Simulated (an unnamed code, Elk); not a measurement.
# TiB2: levels with and without spin–orbit coupling

```yaml
crystal:
  lattice:
    - [3.02920, 0.00000, 0.00000]
    - [-1.51460, 2.62336, 0.00000]
    - [0.00000, 0.00000, 3.22840]
  atoms:
    - { symbol: Ti, position: [0.00000, 0.00000, 0.00000] }
    - { symbol: B, position: [0.33333, 0.66667, 0.50000] }
    - { symbol: B, position: [0.66667, 0.33333, 0.50000] }
```

Atoms are numbered in the order listed.

The cell is COD entry 2002799, as deposited and not checked against the literature; nothing was relaxed.

Levels of theory: DFT, PBE, all-electron APW+lo, Dirac cores, scalar-relativistic bands (Elk 11.2.3 with local patches); DFT, PBE, all-electron APW+lo, Dirac cores, scalar-relativistic bands with second-variational spin-orbit coupling (Elk 11.2.3 with local patches).

Sampling and basis: a Γ-centred 12×12×10 k mesh, Fermi–Dirac smearing of 0.0816 eV, R·Kmax = 8 on the mean sphere radius, lmax = 10, no spin polarisation; the unnamed code's LAPW agrees with Elk's plain run of this crystal in finding no gap (where the two part, Elk's levels and gaps are left out).

Levels between -4 and 3 eV, each run counted from its own valence-band top where it has a gap, else its Fermi level. Scalar levels are listed once for both spins; with the coupling every spinor state is counted. Levels near the edges of the range can cross them.

Task: At Γ (0.000, 0.000, 0.000) the scalar-relativistic levels are -2.62 (×2), -2.35, -2.13, 1.88 (×2). What are they with spin–orbit coupling?

Result: -2.63 (×2), -2.62 (×2), -2.35 (×2), -2.13 (×2), 1.87 (×2), 1.90 (×2).

Task: At K (0.333, 0.333, 0.000) the scalar-relativistic levels are -1.88 (×2), 1.36 (×2), 1.98. What are they with spin–orbit coupling?

Result: -1.88 (×2), -1.88 (×2), 1.34 (×2), 1.37 (×2), 1.98 (×2).

Task: At L (0.500, 0.000, 0.500) the scalar-relativistic levels are -3.84, -3.16, 2.47, 2.91. What are they with spin–orbit coupling?

Result: -3.84 (×2), -3.16 (×2), 2.47 (×2), 2.91 (×2).

Wall time of the runs with 3 atoms in the input: unnamed code, 29 s on one thread (processor not recorded). The unnamed code was a development build.
